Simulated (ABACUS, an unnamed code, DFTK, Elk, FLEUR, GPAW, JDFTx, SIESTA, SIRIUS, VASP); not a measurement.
# PbS: 10 runs at one level of theory

```xyz
2
Lattice="0.0000 2.9657 2.9657 2.9657 0.0000 2.9657 2.9657 2.9657 0.0000" Properties=species:S:1:pos:R:3 pbc="T T T"
Pb    0.0000    0.0000    0.0000
S     2.9657    2.9657    2.9657
```

Alike in all runs: task equation of state; functional PBEsol; k mesh 8 × 8 × 8; occupations fermi-dirac, width 0.05 eV; no spin polarisation; no spin-orbit coupling.

```csv
program and potentials,plane-wave cutoff (eV),notes,equilibrium volume (Å³/atom),bulk modulus (GPa)
"ABACUS, PseudoDojo NC SR 0.4.1 PBEsol standard, plane waves",857,-,25.72,59.3
"SIESTA, files PseudoDojo sr-pbesol-0.4.1-standard, DZP (energy shift 0.003 Ry; two zetas on semicore shells)",-,atomic basis,26.08,58.8
"JDFTx, PseudoDojo-SR-PBEsol-0.4.1-standard with smoothed tails",762,-,25.72,59.3
"FLEUR, all-electron, FLAPW",-,-,25.71,59.1
"GPAW, PAW data sets generated for this functional",600,-,25.60,58.9
"DFTK, PseudoDojo SR PBEsol 0.4.1 standard (PBEsol)",925,-,25.72,59.3
"VASP, PBE PAW files Pb_d, S, 520 eV",520,potentials made for PBE,25.71,59.1
"unnamed code, all-electron LAPW, scalar-relativistic",-,-,25.70,59.1
"Elk, all-electron APW+lo, large basis",-,-,25.72,59.1
"SIRIUS, PseudoDojo 0.4.1 PBEsol standard (scalar relativistic)",765,-,25.72,59.3
```

The equilibrium volume spans 25.60 (GPAW, PAW data sets generated for this functional) to 26.08 Å³/atom (SIESTA, files PseudoDojo sr-pbesol-0.4.1-standard, DZP (energy shift 0.003 Ry; two zetas on semicore shells)), with all-electron results at 25.70 to 25.72. The bulk modulus spans 58.8 (SIESTA, files PseudoDojo sr-pbesol-0.4.1-standard, DZP (energy shift 0.003 Ry; two zetas on semicore shells)) to 59.3 GPa (ABACUS, PseudoDojo NC SR 0.4.1 PBEsol standard, plane waves), with all-electron results at 59.1. Rows in atomic bases carry the error of their basis and grid, which can be large.

Differences between rows come from potentials, basis sets and numerical settings, since the functional is the same but for its coding. Runs on potential files found faulty are left out.

Run times (inputs of 2 atoms): PBEsol equation of state in the unnamed code, 91 s on one thread. The times give a sense of scale. The hosts were shared, and the unnamed code was a development build.
